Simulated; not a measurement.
Two states of SrFe2As2

```
CELL_PARAMETERS angstrom
-1.94806 1.94806 6.13780
1.94806 -1.94806 6.13780
1.94806 1.94806 -6.13780
ATOMIC_POSITIONS crystal
Sr 0.00000 0.00000 0.00000
Fe 0.25000 0.75000 0.50000
Fe 0.75000 0.25000 0.50000
As 0.36000 0.36000 0.00000
As 0.64000 0.64000 0.00000
```

Level: PBE; 420 eV; 6×6×6 Γ-centred mesh; fermi-dirac occupations (width 0.0163 eV); the program, fixed geometry.

State A: Fe2 along (-0.71, -0.71, 0.00), Fe3 along (0.71, 0.71, 0.00) (spinors with spin-orbit coupling). State B: no moments (spinors with spin-orbit coupling).

Task: Compare the two self-consistent states.

Result: State A is lower by 18.4 meV an atom at zero smearing.

```json
{"state": "A", "free energy (meV/atom)": "0.0", "largest moment in a small sphere (μB)": "1.53", "net moment (μB/cell)": "0.00", "gap on mesh (eV)": "metal", "pressure (GPa)": "0.1", "largest force (eV/Å)": "0.60"}
{"state": "B", "free energy (meV/atom)": "18.6", "largest moment in a small sphere (μB)": "0.01", "net moment (μB/cell)": "0.02", "gap on mesh (eV)": "metal", "pressure (GPa)": "-3.3", "largest force (eV/Å)": "1.22"}
```

Origin: a database entry at a rescaled volume. Caveats: the k mesh is coarse if the cell is a metal; the SCF threshold is loose for a stress.

Of two timed runs behind this (inputs of 5 atoms), the shorter took 6.4 min of wall time and the longer 8.8 min, on 2 threads (processor not recorded). The program was a development build.
